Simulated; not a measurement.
## NbPO5: reading a single point

```xyz
14
Lattice="6.5059 0.0000 0.0000 0.0000 6.5059 0.0000 0.0000 0.0000 4.1871" Properties=species:S:1:pos:R:3 pbc="T T T"
Nb    1.6265    1.6265    3.2714
Nb    4.8794    4.8794    0.9157
O     1.6265    1.6265    0.8579
O     4.8794    4.8794    3.3291
P     1.6265    4.8794    2.0935
P     4.8794    1.6265    2.0935
O     4.8794    2.8912    1.2038
O     0.3617    4.8794    1.2038
O     4.8794    0.3617    1.2038
O     2.8912    4.8794    1.2038
O     1.6265    3.6147    2.9833
O     3.6147    1.6265    2.9833
O     1.6265    6.1442    2.9833
O     6.1442    1.6265    2.9833
```

Method: PBE, no spin polarisation; PAW, plane waves to 420 eV, 4×4×6 Γ-centred mesh, fermi-dirac occupations (width 0.1 eV), atoms fixed.

**Stress.** The pressure is -2.1 GPa (compression positive), so with the atoms held at these fractions the cell would first shrink.
**Band edges.** Within 0.7 eV of the edges, the states project mainly on O p (98 %) below the gap and on Nb d (70 %) and O p (21 %) above it.
**Electronic structure.** The gap is 3.18 eV, indirect (the least direct gap found is 3.44 eV).
**Formation energy.** -2.46 eV an atom against the elements' usual phases (free molecules for gases, crystals otherwise, with no correction for O₂ or N₂), so it is bound against them; other compounds may still compete. Relaxing would lower it.
**Forces.** The largest is on O3 (and as large on other atoms): 0.53 eV/Å, components (0.00, 0.00, -0.53). It makes 0° with the line to a nearest neighbour, Nb1 at 1.77 Å, pointing towards it.

Origin: a database entry at a rescaled volume.

Timing: the run behind this (14 atoms in its input) took 2.1 min of wall time on one thread (processor not recorded). The program was a development build.
